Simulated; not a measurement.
The system is CaNi3.

```
Ni Ca
1.0
     2.48857    1.43678    7.99706
    -2.48857    1.43678    7.99706
     0.00000   -2.87355    7.99706
Ni Ca
9 3
Cartesian
  0.0000 0.0000 11.9956
  0.0000 0.0000 7.9779
  0.0000 0.0000 16.0133
  1.2382 -0.7149 9.9408
  0.0000 1.4297 9.9408
  -1.2382 -0.7149 9.9408
  -1.2382 0.7149 14.0504
  0.0000 -1.4297 14.0504
  1.2382 0.7149 14.0504
  0.0000 0.0000 0.0000
  0.0000 0.0000 3.3661
  0.0000 0.0000 20.6251
```

The cell is a database's computed one.

- Program: an electronic-structure code
- Task: relaxation of cell and atoms
- Functional: PBEsol
- Dispersion: D4
- Potentials or basis: built-in PAW
- Cutoff: 420 eV (not typed: the program's choice for these potentials)
- k mesh: 6 × 6 × 6
- Occupations: fermi-dirac, width 0.05 eV
- Spin: collinear spin, ferromagnetic start
- Starting moments: [1.0, 1.0, 1.0, 1.0, 1.0, 1.0, 1.0, 1.0, 1.0, 0.0, 0.0, 0.0] μB

At the start: volume 14.30 Å³/atom.

Question: Where does the relaxation end?

Answer: It ends after 6 steps and the volume is 13.65 Å³/atom (-4.6 %); space group R-3m (No. 166, to 0.05 Å); moment 2.07 μB per cell.

The path:
```
step  energy change (eV)  largest force (eV/Å)  volume (Å³)
   1              0.0000                0.0790       171.56
   2             -0.1301                0.0916       165.53
   3             -0.1392                0.1161       163.47
   4             -0.1415                0.0063       163.78
   5             -0.1415                0.0017       163.76
   6             -0.1399                0.0016       163.76
```

Final structure:
```
Ni Ca
1.0
     2.44226    1.41004    7.92539
    -2.44226    1.41004    7.92539
     0.00000   -2.82008    7.92539
Ni Ca
9 3
Direct
  0.50000 0.50000 0.50000
  0.33249 0.33249 0.33249
  0.66751 0.66751 0.66751
  0.58029 0.08252 0.58029
  0.58029 0.58029 0.08252
  0.08252 0.58029 0.58029
  0.41971 0.91748 0.41971
  0.41971 0.41971 0.91748
  0.91748 0.41971 0.41971
  0.00000 0.00000 0.00000
  0.14041 0.14041 0.14041
  0.85959 0.85959 0.85959
```

Caveat: the plane-wave basis is chosen anew once the cell has moved, so the energies of steps on either side of that aren't comparable; the PAW data sets come from PBE, with cores solved anew for the run's functional, which leaves a small shift of forces and pressure.

Cost: the PBEsol+D4 cell relaxation behind this (12 atoms in its input) needed 4.8 min (wall time) on 4 threads of Intel Xeon at 2.5 GHz (Skylake/Cascade Lake), with a peak memory of 1.5 GiB. Launch command: `dft run input.yaml --threads 4 --pin off --max-ram 11264MiB --backend cpu --events-out ev --progress --plain --runs-dir out`. The host was shared, so the time is rough. The program was a development build.
